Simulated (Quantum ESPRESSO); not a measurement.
# ZnSe (Stilleite) (F-43m) in Quantum ESPRESSO: settings compared, part 2 of 2

Quantum ESPRESSO 7.5. The steps go on from the part before.

## Step 3: Phonons, LDA

pw.in reads:

```
&CONTROL
  calculation = 'scf'
  prefix = 'pwscf'
  outdir = './tmp'
  pseudo_dir = './pseudo'
  tprnfor = .true.
  tstress = .true.
  disk_io = 'low'
/
&SYSTEM
  ibrav = 0
  nat = 2
  ntyp = 2
  ecutwfc = 45
  ecutrho = 360
  nbnd = 20
  occupations = 'smearing'
  smearing = 'fd'
  degauss = 0.00367493
/
&ELECTRONS
  conv_thr = 4d-10
  electron_maxstep = 120
  mixing_beta = 0.5
/
ATOMIC_SPECIES
Se    78.9710 se_lda_v1.uspp.F.UPF
Zn    65.3800 zn_lda_v1.uspp.F.UPF
CELL_PARAMETERS angstrom
   0.0000000000    2.8338000000    2.8338000000
   2.8338000000    0.0000000000    2.8338000000
   2.8338000000    2.8338000000    0.0000000000
ATOMIC_POSITIONS crystal
Se     0.7500000000    0.7500000000    0.7500000000
Zn     0.0000000000    0.0000000000    0.0000000000
K_POINTS automatic
6 6 6 1 1 1
```

relax.in reads:

```
&CONTROL
  calculation = 'vc-relax'
  prefix = 'pwscf'
  outdir = './tmp'
  pseudo_dir = './pseudo'
  tprnfor = .true.
  tstress = .true.
  disk_io = 'low'
  nstep = 40
  forc_conv_thr = 0.0001
  etot_conv_thr = 1d-06
/
&SYSTEM
  ibrav = 0
  nat = 2
  ntyp = 2
  ecutwfc = 45
  ecutrho = 360
  nbnd = 20
  occupations = 'smearing'
  smearing = 'fd'
  degauss = 0.00367493
/
&ELECTRONS
  conv_thr = 4d-10
  electron_maxstep = 120
  mixing_beta = 0.5
/
&IONS
  ion_dynamics = 'bfgs'
/
&CELL
  cell_dynamics = 'bfgs'
  press = 0
  press_conv_thr = 0.2
/
ATOMIC_SPECIES
Se    78.9710 se_lda_v1.uspp.F.UPF
Zn    65.3800 zn_lda_v1.uspp.F.UPF
CELL_PARAMETERS angstrom
   0.0000000000    2.8338000000    2.8338000000
   2.8338000000    0.0000000000    2.8338000000
   2.8338000000    2.8338000000    0.0000000000
ATOMIC_POSITIONS crystal
Se     0.7500000000    0.7500000000    0.7500000000
Zn     0.0000000000    0.0000000000    0.0000000000
K_POINTS automatic
6 6 6 1 1 1
```

scf2.in reads:

```
&CONTROL
  calculation = 'scf'
  prefix = 'pwscf'
  outdir = './tmp'
  pseudo_dir = './pseudo'
  tprnfor = .true.
  tstress = .true.
  disk_io = 'low'
/
&SYSTEM
  ibrav = 0
  nat = 2
  ntyp = 2
  ecutwfc = 45
  ecutrho = 360
  nbnd = 20
  occupations = 'fixed'
/
&ELECTRONS
  conv_thr = 1d-13
  electron_maxstep = 120
  mixing_beta = 0.5
  startingpot = 'file'
  startingwfc = 'file'
/
ATOMIC_SPECIES
Se    78.9710 se_lda_v1.uspp.F.UPF
Zn    65.3800 zn_lda_v1.uspp.F.UPF
CELL_PARAMETERS angstrom
   0.0000000000    2.7816045327    2.7816045327
   2.7816045327    0.0000000000    2.7816045327
   2.7816045327    2.7816045327    0.0000000000
ATOMIC_POSITIONS crystal
Se     0.7500000000    0.7500000000    0.7500000000
Zn     0.0000000000    0.0000000000    0.0000000000
K_POINTS automatic
6 6 6 1 1 1
```

ph.in reads:

```
phonons of ZnSe
&INPUTPH
  prefix = 'pwscf'
  outdir = './tmp'
  tr2_ph = 1d-16
  fildyn = 'dyn'
  niter_ph = 60
  alpha_mix(1) = 0.7
  epsil = .true.
/
0.0000000000 0.0000000000 0.0000000000
```

dynmat.in reads:

```
&INPUT
  fildyn = 'dyn'
  asr = 'crystal'
  lperm = .true.
  filout = 'dynmat.disp'
  fileig = 'dynmat.eig'
/
```

dynmat_lo.in reads:

```
&INPUT
  fildyn = 'dyn'
  asr = 'crystal'
  filout = 'dynmat_lo.disp'
  fileig = 'dynmat_lo.eig'
  q(1) = 0
  q(2) = 0
  q(3) = 1
/
```

Potentials or basis: GBRV 1.5 LDA.

Launch:

```sh
$ OMP_NUM_THREADS=1 pw.x -in pw.in > pw.out
$ OMP_NUM_THREADS=1 pw.x -in relax.in > relax.out
$ OMP_NUM_THREADS=1 pw.x -in scf2.in > scf2.out
$ OMP_NUM_THREADS=1 ph.x -in ph.in > ph.out
$ OMP_NUM_THREADS=1 dynmat.x -in dynmat.in > dynmat.out
$ OMP_NUM_THREADS=1 dynmat.x -in dynmat_lo.in > dynmat_lo.out
```

pw.out:

```text
This program is part of the open-source Quantum ESPRESSO suite
     for quantum simulation of materials; please cite
[... 9 lines left out ...]
     --------------------
     sticks:   dense  smooth     PW     G-vecs:    dense   smooth      PW
     Sum        1417     721    223                35557    12507    2229

     Using Slab Decomposition

     bravais-lattice index     =            0
     lattice parameter (alat)  =       7.5733  a.u.
     unit-cell volume          =     307.1384 (a.u.)^3
     number of atoms/cell      =            2
     number of atomic types    =            2
     number of electrons       =        26.00
     number of Kohn-Sham states=           20
     kinetic-energy cutoff     =      45.0000  Ry
     charge density cutoff     =     360.0000  Ry
     scf convergence threshold =      4.0E-10
     mixing beta               =       0.5000
[... 256 lines left out ...]
          k =-0.5303 0.1768-0.0589 (  1571 PWs)   bands (ev):

  -118.4248 -73.0561 -73.0560 -73.0560  -6.3832  -0.5506  -0.4491  -0.3898
    -0.2309  -0.1627   1.6122   3.6067   4.1624   9.8192  10.6298  13.3556
    15.3771  16.5656  19.5205  20.1775

          k =-0.4125 0.0589 0.0589 (  1569 PWs)   bands (ev):
[... 61 lines left out ...]
  -118.4248 -73.0560 -73.0560 -73.0559  -6.4261  -0.5303  -0.5021  -0.2806
    -0.2503  -0.0888   0.9888   3.9295   4.8974   9.5448  11.7508  13.0860
    14.3237  16.8865  17.7367  18.4679

     the Fermi energy is     6.8620 ev

!    total energy              =    -504.52455915 Ry
     estimated scf accuracy    <          1.4E-10 Ry
     smearing contrib. (-TS)   =      -0.00000000 Ry
     internal energy E=F+TS    =    -504.52455915 Ry

     The total energy is F=E-TS. E is the sum of the following terms:
     one-electron contribution =    -469.97145236 Ry
     hartree contribution      =     240.90598032 Ry
     xc contribution           =     -70.84459943 Ry
     ewald contribution        =    -204.61448768 Ry

     convergence has been achieved in   8 iterations

     Forces acting on atoms (cartesian axes, Ry/au):

     atom    1 type  1   force =    -0.00000000   -0.00000000    0.00000000
     atom    2 type  2   force =     0.00000000    0.00000000    0.00000000

     Total force =     0.000000     Total SCF correction =     0.000000

     Computing stress (Cartesian axis) and pressure

          total   stress  (Ry/bohr**3)                   (kbar)     P=      -35.15
  -0.00023896   0.00000000   0.00000000          -35.15        0.00        0.00
   0.00000000  -0.00023896   0.00000000            0.00      -35.15        0.00
   0.00000000   0.00000000  -0.00023896            0.00        0.00      -35.15

=------------------------------------------------------------------------------=
   JOB DONE.
=------------------------------------------------------------------------------=
```

relax.out:

```text
This program is part of the open-source Quantum ESPRESSO suite
     for quantum simulation of materials; please cite
[... 9 lines left out ...]
     --------------------
     sticks:   dense  smooth     PW     G-vecs:    dense   smooth      PW
     Sum        1417     721    223                35557    12507    2229
[... 2149 lines left out ...]
   0.00000314   0.00000000  -0.00000000            0.46        0.00       -0.00
   0.00000000   0.00000314   0.00000000            0.00        0.46        0.00
  -0.00000000   0.00000000   0.00000314           -0.00        0.00        0.46

=------------------------------------------------------------------------------=
   JOB DONE.
=------------------------------------------------------------------------------=
```

scf2.out:

```text
This program is part of the open-source Quantum ESPRESSO suite
     for quantum simulation of materials; please cite
[... 9 lines left out ...]
     --------------------
     sticks:   dense  smooth     PW     G-vecs:    dense   smooth      PW
     Sum        1369     673    211                33487    11791    2085
[... 329 lines left out ...]
   0.00000331   0.00000000  -0.00000000            0.49        0.00       -0.00
   0.00000000   0.00000331   0.00000000            0.00        0.49        0.00
  -0.00000000   0.00000000   0.00000331           -0.00        0.00        0.49

=------------------------------------------------------------------------------=
   JOB DONE.
=------------------------------------------------------------------------------=
```

Results:

* Free energy: -6864.4300 eV
* Relaxed volume: 21.52 Å³/atom
* Relaxed cell: a = 3.934 Å, b = 3.934 Å, c = 3.934 Å, α = 60.00°, β = 60.00°, γ = 60.00°
* Space group after relaxing (to 0.05 Å): F-43m (No. 216)
* Pressure after relaxing: 0.0 GPa
* Electronic dielectric tensor (diagonal): 7.51
* Born charges (mean of the diagonal): Se -1.97; Zn +1.96 e
* Highest phonon frequency at Γ, LO-TO splitting left out: 220 cm⁻¹
* Static dielectric tensor (diagonal): 10.07

Step by step:
```tsv
step	energy change (eV)	largest force (eV/Å)	pressure (GPa)	volume (Å³)
1	0.0000	0.0000	-3.52	45.51
2	-0.0152	0.0000	-2.51	44.70
3	-0.0275	0.0000	-0.75	43.50
4	-0.0285	0.0000	0.05	43.01
5	-0.0285	0.0000	0.00	43.05
6	-0.0285	0.0000	0.00	43.04
```

Final structure:
```
CELL_PARAMETERS angstrom
0.00000 2.78160 2.78160
2.78160 0.00000 2.78160
2.78160 2.78160 0.00000
ATOMIC_POSITIONS crystal
Se 0.75000 0.75000 0.75000
Zn 0.00000 0.00000 0.00000
```

Phonon frequencies in cm⁻¹ (negative: imaginary):
```
              q point           frequencies
(0.000, 0.000, 0.000)  -5 -5 -5 220 220 220
```

Electronic dielectric tensor:
```
7.51 0.00 0.00
0.00 7.51 0.00
0.00 0.00 7.51
```

Born effective charge tensors (e):
atom 1, Se
```
-1.97  0.00  0.00
 0.00 -1.97  0.00
 0.00  0.00 -1.97
```
atom 2, Zn
```
1.96 0.00 0.00
0.00 1.96 0.00
0.00 0.00 1.96
```

Optical modes at Γ, degenerate ones joined, polar ones without the macroscopic field:
```
cm⁻¹  components  symmetry     active in  IR intensity, summed ((D/Å)²/amu)
 220           3        T2  IR and Raman                               7.48
```

Zone-centre frequencies without and with the macroscopic field along z (cm⁻¹):
```csv
,optical modes in rising order
without,220 220 220
with the field,220 220 254
```

Static dielectric tensor, electrons and zone-centre modes:
```
10.07  0.00  0.00
 0.00 10.07  0.00
 0.00  0.00 10.07
```

## Step 4: Phonons, PBEsol

pw.in, as its differences from that of step 3:

```diff
@@ -26,4 +26,4 @@
 ATOMIC_SPECIES
-Se    78.9710 se_lda_v1.uspp.F.UPF
-Zn    65.3800 zn_lda_v1.uspp.F.UPF
+Se    78.9710 se_pbesol_v1.uspp.F.UPF
+Zn    65.3800 zn_pbesol_v1.uspp.F.UPF
 CELL_PARAMETERS angstrom
```

relax.in, as its differences from that of step 3:

```diff
@@ -37,4 +37,4 @@
 ATOMIC_SPECIES
-Se    78.9710 se_lda_v1.uspp.F.UPF
-Zn    65.3800 zn_lda_v1.uspp.F.UPF
+Se    78.9710 se_pbesol_v1.uspp.F.UPF
+Zn    65.3800 zn_pbesol_v1.uspp.F.UPF
 CELL_PARAMETERS angstrom
```

scf2.in, as its differences from that of step 3:

```diff
@@ -26,8 +26,8 @@
 ATOMIC_SPECIES
-Se    78.9710 se_lda_v1.uspp.F.UPF
-Zn    65.3800 zn_lda_v1.uspp.F.UPF
+Se    78.9710 se_pbesol_v1.uspp.F.UPF
+Zn    65.3800 zn_pbesol_v1.uspp.F.UPF
 CELL_PARAMETERS angstrom
-   0.0000000000    2.7816045327    2.7816045327
-   2.7816045327    0.0000000000    2.7816045327
-   2.7816045327    2.7816045327    0.0000000000
+   0.0000000000    2.8140397807    2.8140397807
+   2.8140397807    0.0000000000    2.8140397807
+   2.8140397807    2.8140397807    0.0000000000
 ATOMIC_POSITIONS crystal
```

ph.in is that of step 3.

dynmat.in is that of step 3.

dynmat_lo.in is that of step 3.

Potentials or basis: GBRV 1.5 PBEsol.

Launch:

```sh
$ OMP_NUM_THREADS=1 pw.x -in pw.in > pw.out
$ OMP_NUM_THREADS=1 pw.x -in relax.in > relax.out
$ OMP_NUM_THREADS=1 pw.x -in scf2.in > scf2.out
$ OMP_NUM_THREADS=1 ph.x -in ph.in > ph.out
$ OMP_NUM_THREADS=1 dynmat.x -in dynmat.in > dynmat.out
$ OMP_NUM_THREADS=1 dynmat.x -in dynmat_lo.in > dynmat_lo.out
```

pw.out:

```text
This program is part of the open-source Quantum ESPRESSO suite
     for quantum simulation of materials; please cite
[... 9 lines left out ...]
     --------------------
     sticks:   dense  smooth     PW     G-vecs:    dense   smooth      PW
     Sum        1417     721    223                35557    12507    2229

     Using Slab Decomposition

     bravais-lattice index     =            0
     lattice parameter (alat)  =       7.5733  a.u.
     unit-cell volume          =     307.1384 (a.u.)^3
     number of atoms/cell      =            2
     number of atomic types    =            2
     number of electrons       =        26.00
     number of Kohn-Sham states=           20
     kinetic-energy cutoff     =      45.0000  Ry
     charge density cutoff     =     360.0000  Ry
     scf convergence threshold =      4.0E-10
     mixing beta               =       0.5000
     number of iterations used =            8  plain     mixing
     Exchange-correlation= SLA  PW   PSX  PSC
                           (   1   4  10   8   0   0   0)

     celldm(1)=   7.573263  celldm(2)=   0.000000  celldm(3)=   0.000000
     celldm(4)=   0.000000  celldm(5)=   0.000000  celldm(6)=   0.000000

     crystal axes: (cart. coord. in units of alat)
               a(1) = (   0.000000   0.707107   0.707107 )
               a(2) = (   0.707107   0.000000   0.707107 )
               a(3) = (   0.707107   0.707107   0.000000 )

     reciprocal axes: (cart. coord. in units 2 pi/alat)
               b(1) = ( -0.707107  0.707107  0.707107 )
               b(2) = (  0.707107 -0.707107  0.707107 )
               b(3) = (  0.707107  0.707107 -0.707107 )

     PseudoPot. # 1 for Se read from file:
     se_pbesol_v1.uspp.F.UPF
     Pseudo is Ultrasoft + core correction, Zval =  6.0
     Generated by new atomic code, or converted to UPF format
     Using radial grid of  877 points,  6 beta functions with:
                l(1) =   0
                l(2) =   0
                l(3) =   1
                l(4) =   1
                l(5) =   2
                l(6) =   2
     Q(r) pseudized with  8 coefficients,  rinner =    1.300   1.300   1.300
                                                       1.300   1.300

     PseudoPot. # 2 for Zn read from file:
     zn_pbesol_v1.uspp.F.UPF
     Pseudo is Ultrasoft, Zval = 20.0
     Generated by new atomic code, or converted to UPF format
     Using radial grid of  943 points,  6 beta functions with:
                l(1) =   0
                l(2) =   0
                l(3) =   1
                l(4) =   1
                l(5) =   2
                l(6) =   2
     Q(r) pseudized with  8 coefficients,  rinner =    1.100   1.100   1.100
                                                       1.100   1.100

     atomic species   valence    mass     pseudopotential
     Se                6.00    78.97100     Se( 1.00)
     Zn               20.00    65.38000     Zn( 1.00)

     24 Sym. Ops. (no inversion) found

   Cartesian axes

     site n.     atom                  positions (alat units)
         1        Se     tau(   1) = (   1.0606602   1.0606602   1.0606602  )
         2        Zn     tau(   2) = (   0.0000000   0.0000000   0.0000000  )

     number of k points=    28  Fermi-Dirac smearing, width (Ry)=  0.0037
                       cart. coord. in units 2pi/alat
        k(    1) = (   0.0589256   0.0589256   0.0589256), wk =   0.0185185
        k(    2) = (   0.1767767   0.1767767  -0.0589256), wk =   0.0555556
        k(    3) = (   0.2946278   0.2946278  -0.1767767), wk =   0.0555556
        k(    4) = (  -0.2946278  -0.2946278   0.4124790), wk =   0.0555556
        k(    5) = (  -0.1767767  -0.1767767   0.2946278), wk =   0.0555556
        k(    6) = (  -0.0589256  -0.0589256   0.1767767), wk =   0.0555556
[... 20 lines left out ...]
        k(   27) = (   0.2946278   0.2946278   0.2946278), wk =   0.0185185
        k(   28) = (  -0.2946278  -0.2946278   0.8838835), wk =   0.0555556

     Dense  grid:    35557 G-vectors     FFT dimensions: (  45,  45,  45)

     Smooth grid:    12507 G-vectors     FFT dimensions: (  36,  36,  36)

     Initial potential from superposition of free atoms

     starting charge      25.9998, renormalised to      26.0000
     Starting wfcs are   17 randomized atomic wfcs +    3 random wfcs

     Self-consistent Calculation

     iteration #  1     ecut=    45.00 Ry     beta= 0.50
     Davidson diagonalization with overlap
     ethr =  1.00E-02,  avg # of iterations =  5.2

     Threshold (ethr) on eigenvalues was too large:
     Diagonalizing with lowered threshold

     Davidson diagonalization with overlap
     ethr =  2.73E-04,  avg # of iterations =  1.5

     total energy              =    -504.62254138 Ry
     estimated scf accuracy    <       0.06994024 Ry
[... 43 lines left out ...]
     iteration #  8     ecut=    45.00 Ry     beta= 0.50
     Davidson diagonalization with overlap
     ethr =  2.31E-10,  avg # of iterations =  2.0

     End of self-consistent calculation

          k = 0.0589 0.0589 0.0589 (  1537 PWs)   bands (ev):

  -118.6834 -73.0114 -73.0113 -73.0113  -7.0223  -0.3317  -0.3262  -0.3262
     0.0385   0.0385   5.4524   6.1531   6.1531   8.0226  11.8865  12.0865
    12.0865  16.4225  17.1639  17.1639
[... 87 lines left out ...]
  -118.6834 -73.0116 -73.0116 -73.0115  -6.0194  -0.2973  -0.0906  -0.0843
     0.0837   0.2059   1.5167   3.8571   4.0912   9.2641   9.8760  16.1170
    16.8363  17.2838  19.9772  20.4896

          k =-0.5303 0.1768-0.0589 (  1571 PWs)   bands (ev):

  -118.6834 -73.0116 -73.0116 -73.0115  -6.1492  -0.2651  -0.1554  -0.0957
     0.0694   0.1341   1.8483   3.8042   4.3561  10.0602  10.8799  13.5958
    15.6190  16.8267  19.7441  20.3528

          k =-0.4125 0.0589 0.0589 (  1569 PWs)   bands (ev):
[... 61 lines left out ...]
  -118.6834 -73.0116 -73.0115 -73.0115  -6.1922  -0.2391  -0.2098   0.0178
     0.0497   0.2086   1.2059   4.1344   5.0911   9.8205  11.9739  13.3038
    14.5814  17.1429  17.9237  18.6938

     the Fermi energy is     7.1024 ev

!    total energy              =    -504.64310182 Ry
     estimated scf accuracy    <          3.5E-10 Ry
     smearing contrib. (-TS)   =      -0.00000000 Ry
     internal energy E=F+TS    =    -504.64310182 Ry

     The total energy is F=E-TS. E is the sum of the following terms:
     one-electron contribution =    -469.89116874 Ry
     hartree contribution      =     241.03178858 Ry
     xc contribution           =     -71.16923398 Ry
     ewald contribution        =    -204.61448768 Ry

     convergence has been achieved in   8 iterations

     Forces acting on atoms (cartesian axes, Ry/au):

     atom    1 type  1   force =     0.00000000    0.00000000    0.00000000
     atom    2 type  2   force =     0.00000000    0.00000000   -0.00000000

     Total force =     0.000000     Total SCF correction =     0.000000

     Computing stress (Cartesian axis) and pressure

          total   stress  (Ry/bohr**3)                   (kbar)     P=      -12.66
  -0.00008606  -0.00000000  -0.00000000          -12.66       -0.00       -0.00
  -0.00000000  -0.00008606  -0.00000000           -0.00      -12.66       -0.00
  -0.00000000  -0.00000000  -0.00008606           -0.00       -0.00      -12.66

=------------------------------------------------------------------------------=
   JOB DONE.
=------------------------------------------------------------------------------=
```

Results:

* Free energy: -6866.0213 eV
* Relaxed volume: 22.28 Å³/atom
* Relaxed cell: a = 3.980 Å, b = 3.980 Å, c = 3.980 Å, α = 60.00°, β = 60.00°, γ = 60.00°
* Space group after relaxing (to 0.05 Å): F-43m (No. 216)
* Pressure after relaxing: 0.0 GPa
* Electronic dielectric tensor (diagonal): 7.41
* Born charges (mean of the diagonal): Se -2.01; Zn +2.01 e
* Highest phonon frequency at Γ, LO-TO splitting left out: 210 cm⁻¹
* Static dielectric tensor (diagonal): 10.25

The path:
```tsv
step	energy change (eV)	largest force (eV/Å)	pressure (GPa)	volume (Å³)
1	0.0000	0.0000	-1.27	45.51
2	-0.0020	0.0000	-0.91	45.22
3	-0.0037	0.0000	-0.30	44.78
4	-0.0039	0.0000	0.01	44.57
5	-0.0039	0.0000	0.01	44.57
```

Final structure:
```
Se Zn
1.0
     0.00000    2.81404    2.81404
     2.81404    0.00000    2.81404
     2.81404    2.81404    0.00000
Se Zn
1 1
Direct
  0.75000 0.75000 0.75000
  0.00000 0.00000 0.00000
```

Phonon frequencies in cm⁻¹ (negative: imaginary):
```
              q point              frequencies
(0.000, 0.000, 0.000)  -11 -11 -11 210 210 210
```

Electronic dielectric tensor:
```
7.41 0.00 0.00
0.00 7.41 0.00
0.00 0.00 7.41
```

Born effective charge tensors (e):
atom 1, Se
```
-2.01  0.00  0.00
 0.00 -2.01  0.00
 0.00  0.00 -2.01
```
atom 2, Zn
```
2.01 0.00 0.00
0.00 2.01 0.00
0.00 0.00 2.01
```

Optical modes at Γ, degenerate ones joined, polar ones without the macroscopic field:
| cm⁻¹ | components | symmetry | active in | IR intensity, summed ((D/Å)²/amu) |
| --- | --- | --- | --- | --- |
| 210 | 3 | T2 | IR and Raman | 7.84 |

Zone-centre frequencies without and with the macroscopic field along z (cm⁻¹):
|  | optical modes in rising order |
| --- | --- |
| without | 210 210 210 |
| with the field | 210 210 247 |

Static dielectric tensor, electrons and zone-centre modes:
```
10.25  0.00  0.00
 0.00 10.25  0.00
 0.00  0.00 10.25
```

## Step 5: Overview

```tsv
level	potentials or basis	cutoff (eV)	form of the LDA correlation	pressure (GPa)
RPBE	PseudoDojo 0.4.1 SR PBE standard	1170	-	-
LDA	GBRV 1.5 LDA	612	PZ81	0.0
PBEsol	GBRV 1.5 PBEsol	612	-	0.0
```

Alike in all rows: task phonons; no spin polarisation; cell relaxed; k mesh 6 × 6 × 6, shifted; smearing fermi-dirac 0.05 eV.

Caveats: the potentials were made for another functional, which shifts forces and pressure (some runs); the local potential of these files has a noisy tail that shifts the pressure, which isn't listed (some runs).

Absolute energies hang on the potentials; compare differences alone.

## Step 6: Comparison with measurements

Step 2. Against the measured high-frequency dielectric constant of ZnSe, 5.9 (a printed reference work, textbook), the calculated 6.98 is off by +18.3 %.

Step 3. Measured high-frequency dielectric constant of ZnSe: 5.9 (a printed reference work, textbook). This calculation gives 7.51 (+27.3 %).

Step 4. A measured high-frequency dielectric constant of ZnSe is 5.9 (a printed reference work, textbook); the calculated 7.41 misses it by +25.7 %.
